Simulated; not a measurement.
**SiO₂: what symmetry allows forces and stress to be**

```
Si O
1.0
     0.00374    3.62917    3.68257
     3.62917    0.00374    3.68257
     3.67556    3.67556   -0.04265
Si O
2 4
Cartesian
  3.5490 3.6897 3.6849
  5.4459 5.5866 5.4682
  4.7478 4.3878 4.5766
  4.6420 2.8288 2.8457
  2.6903 2.7698 4.5979
  2.6776 4.4899 2.6248
```

These are results of an electronic-structure code, DFT PBE, scalar-relativistic, plane waves, PAW, not measurements.

Cutoff 420 eV; k points 6×6×6 on the computed 6-atom cell (Γ-centred); Gaussian smearing, width 0.02 eV; no spin polarisation.

This distorted cell has space group C2, with 2 operations.

Q: Without a calculation: in which directions can each atom feel a force?

A: A force must be left unchanged by every operation that keeps its atom in place, so it lies in the space that those operations leave fixed. Atoms that the group maps onto each other feel forces of one size.
```json
{"atom": "Si1", "site symmetry": "1", "operations at the site": "1", "equivalent to atom": "1", "allowed force (Cartesian)": "any direction"}
{"atom": "Si2", "site symmetry": "1", "operations at the site": "1", "equivalent to atom": "1", "allowed force (Cartesian)": "any direction"}
{"atom": "O3", "site symmetry": "2", "operations at the site": "2", "equivalent to atom": "3", "allowed force (Cartesian)": "along (0.71, -0.71, 0.00)"}
{"atom": "O4", "site symmetry": "1", "operations at the site": "1", "equivalent to atom": "4", "allowed force (Cartesian)": "any direction"}
{"atom": "O5", "site symmetry": "2", "operations at the site": "2", "equivalent to atom": "5", "allowed force (Cartesian)": "along (0.71, -0.71, 0.00)"}
{"atom": "O6", "site symmetry": "1", "operations at the site": "1", "equivalent to atom": "4", "allowed force (Cartesian)": "any direction"}
```

That leaves 8 independent force components of 18, tied by 1 condition that the forces sum to zero, so 7 remain. A relaxation in this cell that keeps the symmetry moves the atoms in these directions alone.

Q: And the stress tensor?

A: It must be invariant under the point group, which leaves 4 independent components: xx = yy, yz = xz.

Q: Do the computed values obey this?

A: Yes. Forces (eV/Å):
```
Si1  3.080  1.302 -0.981
Si2 -1.302 -3.080  0.981
O3  -1.901  1.901  0.000
O4  -0.508 -0.879 -1.175
O5  -0.247  0.247  0.000
O6   0.879  0.508  1.175
```

Stress (GPa, compression positive, xx yy zz yz xz xy): 6.26 6.26 8.30 -2.91 -2.91 1.37. The program imposes the same operations on density, forces and stress, so this confirms the analysis and is no independent test of the calculation.

This form isn't the usual stable structure of the compound.

The PBE single point behind this (6 atoms in its input) needed 6.4 s of wall time on one thread (processor not recorded). The command was `dft run input.yaml --threads 1 --pin off --max-ram 1331MiB --backend cpu --events-out ev --progress --plain --runs-dir out`. The program was a development build.
